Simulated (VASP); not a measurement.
# CdTe (P6_3mc) in VASP: a series of runs

Runs on CdTe. Level: r2SCAN. Tasks: single point.

Everything below comes from runs of VASP 6.6.1. Logs are shortened: lines on timing, memory, paths and dates and some standing lists are left out, and cuts for length are marked.

## (1) Starting point

Symmetry: P6_3mc, No. 186, hexagonal system. The conventional cell has a = 4.633 Å, b = 4.633 Å, c = 7.602 Å, α = 90.00°, β = 90.00°, γ = 120.00°. Te (site symmetry 3m) is surrounded by 4 Cd at 2.84 to 2.85 Å. Around Cd (site symmetry 3m) lie 4 Te at 2.84 to 2.85 Å.

Measurements of this composition are mostly on another form, of space group No. 216.

## (2) Single point, r2SCAN

File INCAR:

```
PREC = Accurate
ENCUT = 400
EDIFF = 1E-6
ISMEAR = 0
SIGMA = 0.01
LREAL = F
LASPH = T
NELM = 100
ALGO = Normal
ISIF = 2
LWAVE = F
LCHARG = F
METAGGA = R2SCAN
LMIXTAU = T
NBANDS = 26
ADDGRID = F
```

File KPOINTS:

```
regular mesh
0
Gamma
  6 6 3
```

File POSCAR:

```
CdTe
1.0
    4.6332671542      0.0000000000      0.0000000000
   -2.3166335771      4.0125270580      0.0000000000
    0.0000000000      0.0000000000      7.6024321800
Te Cd
2 2
Direct
    0.6666666667      0.3333333333      0.8746354400
    0.3333333333      0.6666666667      0.3746354400
    0.6666666667      0.3333333333      0.5003645600
    0.3333333333      0.6666666667      0.0003645600
```

Potentials or basis: VASP PAW PBE potentials, release 64 (Te, Cd).

The run is started by

```sh
$ cat potpaw_PBE.64/Te/POTCAR potpaw_PBE.64/Cd/POTCAR > POTCAR
$ mpirun -np 1 vasp_std > vasp.out
```

OUTCAR:

```text
PREC = Accurate
   ENCUT = 400
   EDIFF = 1E-6
   ISMEAR = 0
   LREAL = F
   LASPH = T
   NELM = 100
   ISIF = 2
   METAGGA = R2SCAN

 Found     14 irreducible k-points:

 Following reciprocal coordinates:
            Coordinates               Weight
  0.000000  0.000000  0.000000      1.000000
  0.166667  0.000000  0.000000      6.000000
  0.333333  0.000000  0.000000      6.000000
  0.500000  0.000000  0.000000      3.000000
  0.166667  0.166667  0.000000      6.000000
  0.333333  0.166667  0.000000     12.000000
   k-points           NKPTS =     14   k-points in BZ     NKDIM =     14   number of bands    NBANDS=     26
   number of dos      NEDOS =    301   number of ions     NIONS =      4
   total plane-waves  NPLWV =  45000
   dimension x,y,z NGX =    30 NGY =   30 NGZ =   50
   dimension x,y,z NGXF=    60 NGYF=   60 NGZF=  100
   ions per type =               2   2
   NGX,Y,Z   is equivalent  to a cutoff of  10.76, 10.76, 10.93 a.u.
   NGXF,Y,Z  is equivalent  to a cutoff of  21.53, 21.53, 21.87 a.u.
 SYSTEM =  unknown system
   PREC   = accura    normal or accurate (medium, high low for compatibility)
   ISTART =      0    job   : 0-new  1-cont  2-samecut
   ICHARG =      2    charge: 1-file 2-atom 10-const
   ISPIN  =      1    spin polarized calculation?
   LNONCOLLINEAR =      F non collinear calculations
   LSORBIT =      F    spin-orbit coupling
   LASPH  =      T    aspherical Exc in radial PAW
   ENCUT  =  400.0 eV  29.40 Ry    5.42 a.u.   7.56  7.56 12.40*2*pi/ulx,y,z
   NELM   =    100;   NELMIN=  2; NELMDL= -5     # of ELM steps
   EDIFF  = 0.1E-05   stopping-criterion for ELM
   LREAL  =      F    real-space projection
   EDIFFG = 0.1E-04   stopping-criterion for IOM
   NSW    =      0    number of steps for IOM
   IBRION =     -1    ionic relax: 0-MD 1-quasi-New 2-CG
   NFREE  =      0    steps in history (QN), initial steepest desc. (CG)
   ISIF   =      2    stress and relaxation
   ISYM   =      2    0-nonsym 1-usesym 2-fastsym
   POTIM  = 0.5000    time-step for ionic-motion
   TEBEG  =    0.0;   TEEND  =   0.0 temperature during run
   PSTRESS=    0.0 pullay stress
   NELECT =      36.0000    total number of electrons
   NUPDOWN=      -1.0000    fix difference up-down
   EMIN   =  10.00;   EMAX   =-10.00  energy-range for DOS
   EFERMI =   0.00;   METHOD = LEGACY
   ISMEAR =     0;   SIGMA  =   0.01  broadening in eV -4-tet -1-fermi 0-gaus
   EFERMI_NEDOS =   21; number of points for ismear=-14 and -15
   IALGO  =     38    algorithm
   IMIX   =      4    mixing-type and parameters
     AMIX     =   0.40;   BMIX     =  1.00
     AMIX_MAG =   1.60;   BMIX_MAG =  1.00
  volume/ion in A,a.u.               =      35.33       238.45
  Fermi-wavevector in a.u.,A,eV,Ry     =   1.037743  1.961049 14.652250  1.076910
  Thomas-Fermi vector in A             =   2.172195
   LORBIT       =      0    0 simple, 1 ext, 2 COOP (PROOUT), +10 PAW based schemes
   METAGGA = R2SCAN    functional components
   LHFCALC =     F    Hartree Fock is set to
   AEXX    =    0.0000 exact exchange contribution
   IVDW    =     0    specifies the selected vdW correction
   LEPSILON=     F    determine dielectric tensor
   LRPA    =     F    only Hartree local field effects (RPA)
 non-spin polarized calculation
 Gauss-broadening in eV      SIGMA  =   0.01
  energy-cutoff  :      400.00
  volume of cell :      141.34
 maximum number of plane-waves:      2583
   NGX = 15   NGY = 15   NGZ = 25

 number of electron      36.0000019 magnetization

 Free energy of the ion-electron system (eV)
  ---------------------------------------------------
  ext. energy  EPLUGINS =         0.00000000
  ---------------------------------------------------
  free energy    TOTEN  =       -93.26912723 eV

  energy without entropy =      -93.26912723  energy(sigma->0) =      -93.26912723

 E-fermi :   1.8375     XC(G=0):  -8.9238

 val. band max:        1.7856154635   @ k =   0.0000   0.0000   0.0000
 cond. band min:       2.9779608998   @ k =   0.0000   0.0000   0.0000
 fundamental gap:      1.1923454363
 Fermi energy:         1.8375079562

 k-point     1 :       0.0000    0.0000    0.0000
  band No.  band energies     occupation
      1      -9.5469      2.00000
      2      -9.1715      2.00000
      3      -6.6713      2.00000
      4      -6.6657      2.00000
      5      -6.6656      2.00000
      6      -6.6193      2.00000
[... 18 lines left out ...]
     25       7.9372      0.00000
     26       9.4603      0.00000

 k-point     2 :       0.1667    0.0000    0.0000
  band No.  band energies     occupation
      1      -9.4614      2.00000
      2      -9.1352      2.00000
      3      -6.6546      2.00000
      4      -6.6483      2.00000
      5      -6.6028      2.00000
      6      -6.5963      2.00000
[... 18 lines left out ...]
     25       8.6269      0.00000
     26       8.6450      0.00000

 k-point     3 :       0.3333    0.0000    0.0000
  band No.  band energies     occupation
      1      -9.2792      2.00000
      2      -9.0747      2.00000
      3      -6.6243      2.00000
      4      -6.6189      2.00000
      5      -6.5507      2.00000
      6      -6.5467      2.00000
[... 18 lines left out ...]
     25       9.0051      0.00000
     26       9.5586      0.00000

 k-point     4 :       0.5000    0.0000    0.0000
  band No.  band energies     occupation
      1      -9.1741      2.00000
      2      -9.0597      2.00000
      3      -6.6115      2.00000
      4      -6.6077      2.00000
      5      -6.5295      2.00000
      6      -6.5178      2.00000
[... 18 lines left out ...]
     25       9.5166      0.00000
     26      10.5343      0.00000

 k-point     5 :       0.1667    0.1667    0.0000
  band No.  band energies     occupation
      1      -9.3270      2.00000
      2      -9.0877      2.00000
      3      -6.6284      2.00000
      4      -6.6274      2.00000
      5      -6.5637      2.00000
      6      -6.5633      2.00000
[... 18 lines left out ...]
     25       8.7472      0.00000
     26       9.2984      0.00000

 k-point     6 :       0.3333    0.1667    0.0000
  band No.  band energies     occupation
      1      -9.1750      2.00000
      2      -9.0604      2.00000
      3      -6.6164      2.00000
      4      -6.5964      2.00000
      5      -6.5361      2.00000
      6      -6.5288      2.00000
[... 18 lines left out ...]
     25       9.2879      0.00000
     26       9.3976      0.00000

 [... further k-points ...]

------------------------ aborting loop because EDIFF is reached ----------------------------------------

  FORCE on cell =-STRESS in cart. coord.  units (eV):
  Direction    XX          YY          ZZ          XY          YZ          ZX
  --------------------------------------------------------------------------------------
  -------------------------------------------------------------------------------------
  Total       -0.2177451     -0.2177451     -0.2393075      0.0000000     -0.0000000      0.0000000
  in kB       -2.4683178     -2.4683178     -2.7127456      0.0000000     -0.0000000      0.0000000
  external PRESSURE =      -2.5497937 kB  Pullay stress =       0.0000000 kB

 VOLUME and BASIS-vectors are now :
 -----------------------------------------------------------------------------
  energy-cutoff  :      400.00
  volume of cell :      141.34
      direct lattice vectors                 reciprocal lattice vectors
     4.633267154  0.000000000  0.000000000     0.215830421  0.124609752  0.000000000
    -2.316633577  4.012527058  0.000000000     0.000000000  0.249219503  0.000000000
     0.000000000  0.000000000  7.602432180     0.000000000  0.000000000  0.131536852

 POSITION                                       TOTAL-FORCE (eV/Angst)
 -----------------------------------------------------------------------------------
      2.31663      1.33751      6.64936        -0.000000     -0.000000     -0.000733
     -0.00000      2.67502      2.84814         0.000000     -0.000000     -0.000733
      2.31663      1.33751      3.80399        -0.000000      0.000000      0.000733
     -0.00000      2.67502      0.00277         0.000000     -0.000000      0.000733
 -----------------------------------------------------------------------------------
    total drift:                                0.000000      0.000000     -0.006014

  FREE ENERGIE OF THE ION-ELECTRON SYSTEM (eV)
  ---------------------------------------------------
  free  energy   TOTEN  =       -93.2691272334 eV

  energy  without entropy=      -93.2691272334  energy(sigma->0) =      -93.26912723
```

Run time: 2.1 min. Hardware: 1 thread of Intel Xeon 6975P-C (Granite Rapids), shared host; peak memory 0.21 GiB.

These settings aren't checked as converged: the numbers below hold their error.

What came out:

```
Free energy            : -93.2691 eV
Pressure               : -0.3 GPa
Band gap on the k mesh : 1.19 eV, direct
```

Caveat: the PAW data sets were made with another functional, which shifts forces and pressure a little; spin-orbit coupling is left out, which moves the levels of the heavy elements.

## (3) Single point, r2SCAN

INCAR is that of step 2.

KPOINTS is that of step 2.

File POSCAR:

```
CdTe
1.0
    4.6332671542      0.0000000000      0.0000000000
   -2.3166335771      4.0125270580      0.0000000000
    0.0000000000      0.0000000000      7.6024321800
Te Cd
2 2
Direct
    0.6312480000      0.3140710000      0.8723160000
    0.3231920000      0.6621250000      0.3836760000
    0.6530250000      0.3292040000      0.5078560000
    0.3374040000      0.6721380000      0.0060030000
```

Potentials or basis: VASP PAW PBE potentials, release 64 (Te, Cd).

The run is started by

```sh
$ cat potpaw_PBE.64/Te/POTCAR potpaw_PBE.64/Cd/POTCAR > POTCAR
$ mpirun -np 1 vasp_std > vasp.out
```

Wall time 7.8 min (1 thread of Intel Xeon 6975P-C (Granite Rapids), shared host); peak memory 0.28 GiB.

The run converged, but some of its settings lie outside the range that counts as converged, so its numbers aren't taken as properties of the crystal.

Results:

```
Free energy            : -93.2060 eV
Pressure               : 0.0 GPa
Largest force          : 0.667 eV/Å
Band gap on the k mesh : 1.14 eV, direct
```

Caveat: the PAW data sets were made with another functional, which shifts forces and pressure a little; spin-orbit coupling is left out, which moves the levels of the heavy elements.
